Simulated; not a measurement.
Input and command of a calculation (plane waves; scalar-relativistic PAW potentials unless the input names others):

```yaml
crystal:
  lattice:
    - [3.2842024653, 0.0, 0.0]
    - [-1.6421012327, 2.8442027661, 0.0]
    - [0.0, 0.0, 5.0968401738]
  atoms:
    - { symbol: Mg, position: [0.33333333, 0.66666667, 0.0222284486] }
    - { symbol: Mg, position: [0.66666667, 0.33333333, 0.5222284486] }
    - { symbol: O, position: [0.33333333, 0.66666667, 0.3823715514] }
    - { symbol: O, position: [0.66666667, 0.33333333, 0.8823715514] }
basis:
  ecutwfc: 420
kpoints:
  mp_grid: { grid: [9, 9, 6] }
hamiltonian:
  xc: pbe
scf:
  occupations: { method: gaussian, width: 0.02 }
  convergence: { dr2_threshold: 1.0e-14 }
  max_iter: 80
output:
  forces: true
  eigenvalues: true
  stress: true
```

```bash
dft run input.yaml --threads 1 --pin off --max-ram 1331MiB --backend cpu --events-out ev --progress --plain --runs-dir out
```

Abridged log:
```
Basis set: ecut = 420 eV, 953 PW (Γ), exchange–correlation on 48×48×72 points (8 copies of the dense FFT grid, shifted against one another)
Bands: 20, of which v1, the nominal top of the filled ones, is band 16 counted from 1 (15 counted from 0)
Symmetry: 12 space group operations
k-points: 48 of 486 (time reversal used)
SCF iter   1: F=—  HF=-4987.751867 eV  |F-HF|=—  |Δ(HF+E_count)|=         —  Δρ=1.43e-3  dr2=7.93e-4  ethr=1.77e-3  ⟨swp⟩=6.1  Hψ=4559  notcnv=0
SCF iter   2: F=—  HF=-4987.751367 eV  |F-HF|=—  |Δ(HF+E_count)|=   5.00e-4  Δρ=5.63e-4  dr2=7.89e-5  ethr=2.48e-6  ⟨swp⟩=2.1  Hψ=2205  notcnv=0
SCF iter   3: F=—  HF=-4987.751321 eV  |F-HF|=—  |Δ(HF+E_count)|=   4.53e-5  Δρ=3.03e-4  dr2=3.35e-5  ethr=2.47e-7  ⟨swp⟩=3.0  Hψ=1879  notcnv=0
SCF iter   4: F=—  HF=-4987.751347 eV  |F-HF|=—  |Δ(HF+E_count)|=   2.55e-5  Δρ=1.32e-4  dr2=5.99e-6  ethr=1.05e-7  ⟨swp⟩=3.0  Hψ=1904  notcnv=0
SCF iter   5: F=—  HF=-4987.751350 eV  |F-HF|=—  |Δ(HF+E_count)|=   2.79e-6  Δρ=4.54e-5  dr2=9.44e-7  ethr=1.87e-8  ⟨swp⟩=2.4  Hψ=1480  notcnv=0
SCF iter   6: F=—  HF=-4987.751348 eV  |F-HF|=—  |Δ(HF+E_count)|=   1.61e-6  Δρ=9.47e-6  dr2=2.18e-8  ethr=2.95e-9  ⟨swp⟩=2.0  Hψ=1280  notcnv=0
SCF iter   7: F=—  HF=-4987.751348 eV  |F-HF|=—  |Δ(HF+E_count)|=   1.16e-9  Δρ=9.48e-7  dr2=1.99e-10  ethr=6.82e-11  ⟨swp⟩=2.0  Hψ=1728  notcnv=0
SCF iter   8: F=—  HF=-4987.751348 eV  |F-HF|=—  |Δ(HF+E_count)|=  3.37e-11  Δρ=2.11e-7  dr2=1.14e-11  ethr=6.20e-13 (applied; sched 1.00e-12)  ⟨swp⟩=2.0  Hψ=1591  notcnv=0
SCF iter   9: F=—  HF=-4987.751348 eV  |F-HF|=—  |Δ(HF+E_count)|=  2.73e-12  Δρ=4.92e-8  dr2=4.81e-13  ethr=3.58e-14 (applied; sched 1.00e-12)  ⟨swp⟩=2.0  Hψ=1728  notcnv=0
SCF iter  10: F=—  HF=-4987.751348 eV  |F-HF|=—  |Δ(HF+E_count)|=  9.09e-13  Δρ=4.17e-9  dr2=1.04e-14  ethr=1.50e-15 (applied; sched 1.00e-12)  ⟨swp⟩=2.0  Hψ=1618  notcnv=0
SCF iter  11: F=-4987.751348 eV  HF=-4987.751348 eV  |F-HF|=9.09e-13  |Δ(HF+E_count)|=  9.09e-13  Δρ=9.19e-10  dr2=4.00e-16  ethr=1.00e-12  ⟨swp⟩=3.0  Hψ=2592  notcnv=0
SCF 1 converged in 11 iterations: F = -4987.751348 eV  dr2 = 4.00e-16
SCF converged after 11 iterations
Free energy (F): -4987.751348 eV
Harris-Foulkes:  -4987.751348 eV  (|F-HF|=9.09e-13)
Internal energy: -4987.751348 eV  (E = F + TS)
E sigma→0 (E₀):  -4987.751348 eV
Fermi energy:    6.532634 eV
--- Forces (eV/Å), atoms counted from 1 ---
  atom   1  Mg     0.00000000     0.00000000    -1.81878309
  atom   2  Mg     0.00000000     0.00000000    -1.81878309
  atom   3  O      0.00000000     0.00000000     1.81877718
  atom   4  O      0.00000000     0.00000000     1.81877718
--- Stress (GPa, compression-positive) ---
       -1.252956       0.000000       0.000000
        0.000000      -1.252956       0.000000
        0.000000       0.000000      19.328950
  P = ⅓ Tr σ = 5.6077 GPa (56.077 kbar)
```

One setting here is needlessly strict: a threshold far tighter than needed (scf.convergence.dr2_threshold: not typed → 1e-14). It leaves the result as it was and can only cost iterations: the run converged in 11 SCF iterations (reference: 6) with an energy at zero smearing within 0.01 meV/atom of the reference's, pressure 5.61 GPa, largest force 1.819 eV/Å, gap on the mesh 3.74 eV. A reference run from the same start on usual settings converged with pressure 5.61 GPa, largest force 1.819 eV/Å, gap on the mesh 3.74 eV.

Timing: of two timed runs behind this (inputs of 4 atoms), the shorter took 6.9 s of wall time and the longer 8.5 s, on one thread (processor not recorded). Of these: PBE single point, 6.9 s. The program was a development build.
